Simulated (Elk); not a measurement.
## GdS (Fm-3m): spin–orbit coupling with moments along z; Kerr spectrum broadened by 0.3 eV

Computed with DFT, PBE, all-electron APW+lo, Dirac cores, scalar-relativistic bands with second-variational spin-orbit coupling in Elk 11.2.3 with local patches.

Command: `OMP_NUM_THREADS=2 elk`

```
tasks
  0
  15

xctype
  20

rgkmax
  7.5

gmaxvr
  14.0

lmaxapw
  9

lmaxo
  7

lmaxi
  2

nrmtscf
  1.5

nempty
  14

epspot
  1e-06

epsengy
  1e-05

maxscl
  160

lradstp
  4

swidth
  0.0018375

reducebf
  0.5

spinpol
  .true.

cmagz
  .true.

spinorb
  .true.

sppath
  './'

avec
  0.00000000000 5.28291532345 5.28291532345
  5.28291532345 0.00000000000 5.28291532345
  5.28291532345 5.28291532345 0.00000000000

atoms
  2
  'Gd.in'
  1
  0.000000000000 0.000000000000 0.000000000000   0.00000 0.00000 -0.50000
  'S.in'
  1
  0.500000000000 0.500000000000 0.500000000000   0.00000 0.00000 0.00000

ngridk
  10 10 10

wplot
  90 100 1
  0 0.33
```

Muffin-tin radii in the species files: Gd 2.72, S 2.14 bohr, with local orbitals added for S d. Elk works in atomic units; in this build a moment starts against its seed field.

Run 2 in the same folder changes elk.in so:

```diff
 tasks
-  0
+  1
   15
+  120
 
 epspot
-  1e-06
+  0.0001
 
 epsengy
-  1e-05
+  0.001
 
 maxscl
-  160
+  25
 
 ngridk
-  10 10 10
+  16 16 16
```

Run 3 in the same folder changes elk.in so:

```diff
 tasks
-  1
-  15
-  120
+  122
 
 swidth
-  0.0018375
+  0.011025
 
 spinorb
+  .true.
+
+intraband
   .true.
```

LSJ.OUT:

```
Expectation values are computed only over the muffin-tin

Species : 1 (Gd)
 atom : 1
  L :  -0.3224782564E-17  0.2016309378E-17  0.2924088576    
  S :  -0.1301110917E-18  0.7595909724E-16   3.352841623    
  J :  -0.3354893656E-17  0.7797540661E-16   3.645250481    

Species : 2 (S)
 atom : 1
  L :   0.7113841648E-18  0.3708111266E-18 -0.2918748427E-03
  S :  -0.3305512228E-20 -0.4052037347E-18 -0.1786785213E-01
  J :   0.7080786525E-18 -0.3439260813E-19 -0.1815972697E-01
```

PLASMA_11.OUT:

```
  0.1674595921     : plasma frequency
```

INFO.OUT of the last self-consistent run, last loops:

```


┌─────────────────┐
│ Loop number : 7 │
└─────────────────┘

Energies :
 Fermi                       :     0.33512854060529
 sum of occupied eigenvalues :     -7162.8972655021
 electron kinetic            :      12702.271441903
 core electron kinetic       :      12476.521912391
 Coulomb                     :     -24106.031943804
 Coulomb potential           :     -19504.560402778
 nuclear-nuclear             :     -1049.8508557477
 electron-nuclear            :     -26626.484963530
 Hartree                     :      3570.3038754741
 Madelung                    :     -14353.751742415
 xc potential                :     -359.99260798361
 xc effective B-field        :    -0.61569947010444
 external B-field            :      0.0000000000000
 exchange                    :     -271.86271351566
 correlation                 :     -4.2948731424570
 electron entropic           :    -0.72418005476760E-03
 total energy                :     -11679.918812739
 (external B-field energy excluded from total)

Density of states at Fermi energy :    63.21684225
 (states/Hartree/unit cell)

Estimated indirect band gap :   0.2933402477E-04
 from k-point 203 to k-point 219
Estimated direct band gap   :   0.1689576870E-02
 at k-point 1

Charges :
 core                        :    56.00000000
 valence                     :    24.00000000
 interstitial                :    3.568144609
 muffin-tins (core leakage)
  species : 1 (Gd)
   atom 1                    :    61.98793138     (  0.1683023440E-04)
  species : 2 (S)
   atom 1                    :    14.44392401     (  0.1044071011E-03)
 total in muffin-tins        :    76.43185539
 total calculated charge     :    79.99921256
 total charge                :    80.00000000
 error                       :   0.7874358970E-03

Moments :
 interstitial                :   0.2204555688E-01
 muffin-tins
  species : 1 (Gd)
   atom 1                    :    6.705626051
  species : 2 (S)
   atom 1                    :  -0.3573607714E-01
 total in muffin-tins        :    6.669889973
 total moment                :    6.691935530

RMS change in Kohn-Sham potential (target) :   0.1542689916E-04 (  0.1000000000E-03)
Absolute change in total energy (target)   :   0.1782639756E-03 (  0.1000000000E-02)

Convergence targets achieved

┌─────────────────┐
│ Loop number : 8 │
└─────────────────┘

Energies :
 Fermi                       :     0.33512831565448
 sum of occupied eigenvalues :     -7162.8974134832
 electron kinetic            :      12702.271691290
 core electron kinetic       :      12476.522014890
 Coulomb                     :     -24106.032130121
 Coulomb potential           :     -19504.560215515
 nuclear-nuclear             :     -1049.8508557477
 electron-nuclear            :     -26626.485522773
 Hartree                     :      3570.3042483996
 Madelung                    :     -14353.752022364
 xc potential                :     -359.99318744412
 xc effective B-field        :    -0.61570058388721
 external B-field            :      0.0000000000000
 exchange                    :     -271.86272457840
 correlation                 :     -4.2948731369870
 electron entropic           :    -0.72423516606485E-03
 total energy                :     -11679.918760782
 (external B-field energy excluded from total)

Density of states at Fermi energy :    63.22124328
 (states/Hartree/unit cell)

Estimated indirect band gap :   0.2934567489E-04
 from k-point 203 to k-point 219
Estimated direct band gap   :   0.1690479661E-02
 at k-point 1

Charges :
 core                        :    56.00000000
 valence                     :    24.00000000
 interstitial                :    3.568141423
 muffin-tins (core leakage)
  species : 1 (Gd)
   atom 1                    :    61.98793626     (  0.1683018651E-04)
  species : 2 (S)
   atom 1                    :    14.44392232     (  0.1044071254E-03)
 total in muffin-tins        :    76.43185858
 total calculated charge     :    79.99921256
 total charge                :    80.00000000
 error                       :   0.7874359754E-03

Moments :
 interstitial                :   0.2209769259E-01
 muffin-tins
  species : 1 (Gd)
   atom 1                    :    6.705654876
  species : 2 (S)
   atom 1                    :  -0.3575095684E-01
 total in muffin-tins        :    6.669903919
 total moment                :    6.692001612

┌──────────────────────────────┐
│ Self-consistent loop stopped │
└──────────────────────────────┘

Warning : core states of species 2 leak from the muffin-tin :   0.1044071254E-03

Wrote STATE.OUT
```

Site moments (μB): Gd1 6.71, S2 -0.04. Cell moment 6.69 μB.

Elk makes no search for lower states. An unnamed-code run of the same cell ends with similar spin moments, but no second code checked the orbital moments or the optical spectrum, which moves with the basis, the empty states and the mesh. Without U a semilocal functional puts the f levels too near the Fermi level, which can change moments and the order of magnetic states; site and cell moments are spin moments. With open f shells a run can end in a state that isn't the lowest. Elk adds the coupling by second variation, which makes splittings of heavy p states low. These are results for the start and cell typed. The real compound can order otherwise, in a larger cell, or not at all, since semilocal functionals at zero temperature often overstate magnetism.

It took 7.6 min on 2 threads of Arm Neoverse V2 (shared host), peak memory 0.42 GiB.
